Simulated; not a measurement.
A crystal relaxed with r2SCAN+rVV10 in a plane-wave code has space group R-3m:H (No. 166) and a = 3.535 Å, c = 17.427 Å.

| atom | site | x | y | z |
| --- | --- | --- | --- | --- |
| Zn | 3a | 0.0000 | 0.0000 | 0.0000 |
| Xx | 6c | 0.3333 | 0.6667 | 0.9218 |

With r2SCAN the valence top lies at k = (0.328, 0.458, 0.458) and the conduction bottom at F, 4.99 eV higher; the smallest vertical gap, at F, is 5.06 eV. A second conduction valley, at Γ, lies only 36 meV higher, so their order isn't settled. With HSE06 the valence top lies at k = (0.328, 0.458, 0.458) and the conduction bottom at Γ, 5.85 eV higher; the smallest vertical gap, at Γ, is 5.97 eV. Meshes: r2SCAN 8×8×8, HSE06 6×6×6. r2SCAN's ε∞ is 3.6 along x and y, 3.0 along z.

**Question.** Which element is Xx?
A. H
B. Br
C. I
D. Cl

**Answer.** D. Xx is Cl: ZnCl2 (started from an entry of an open crystallographic database). Zn has 6 Cl at 2.45 Å; Cl has 3 Zn at 2.45 Å.

No spin polarisation and no zero-point or thermal motion.

Where an edge lies off the special points, it is a point of the mesh or the k point where a search put PBE's edge or least direct gap, reused for the other functionals, whose own edges may lie a little apart.

Coordinates of k points refer to the reciprocal vectors of the primitive cell of the runs.

Timing: 8 timed runs behind this (inputs of 3 atoms) took 2.8 s to 5 min of wall time each (median 27 s), on 2 threads (processor not recorded). For example: PBE band structure, 3.6 s; r2SCAN single point, 6.5 s; r2SCAN+rVV10 relaxation, 37 s; HSE06 single point, 3.8 min. The times give a sense of scale, and aren't a controlled comparison. The program was a development build.
